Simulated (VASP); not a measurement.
Runs of VASP 6.6.1 on MgSe. It takes space group Fm-3m (No. 225, cubic). The conventional cell has a = 5.451 Å, b = 5.451 Å, c = 5.451 Å, α = 90.00°, β = 90.00°, γ = 90.00°. Se (site symmetry m-3m) has 6 Mg at 2.73 Å as nearest neighbours. Mg (site symmetry m-3m) has 6 Se at 2.73 Å as nearest neighbours. 

| task | level | spin | screening parameter | exchange at q = 0 | share of exact exchange | gap on the mesh (eV) | pressure (GPa) |
| --- | --- | --- | --- | --- | --- | --- | --- |
| band structure | HSE06 | off | 0.2 1/A | - | - | 2.67 | 0.2 |
| band structure | HSE03 | off | - | - | - | 2.46 | (b) |
| band structure | r2SCAN-EpsX | off | - | truncated | 0.1502 | 3.25 | 0.0 |
| single point | HSE06 | SOC, no magnetisation | 0.2 1/A | - | - | - | 0.2 |
| band structure | PBE0 | off | - | truncated | - | (a) | 0.2 |

Alike in all rows: potentials or basis VASP PAW PBE potentials, release 64 (Se, Mg); cell as given; k mesh 6 × 6 × 6; cutoff (eV) 520; smearing gaussian 0.02 eV.

Task: Estimate the missing entries.

Result: (a) 3.34; (b) 0.4.

Caveats: the PAW data sets were made with another functional, which shifts forces and pressure a little.

A k mesh can miss the band edges, and rows without SOC leave out spin-orbit coupling on Se.

Wall times with 2 atoms in the input: HSE06 single point with spin-orbit coupling, 3 min; PBE0 band structure, 3.4 min; HSE03 band structure, 3.8 min; HSE06 band structure, 4.1 min; r2SCAN-EpsX band structure, 4.2 min. They ran on 4 MPI ranks of Intel Xeon 6975P-C (Granite Rapids). This isn't a like-for-like benchmark. The hosts were shared, so the times are rough.
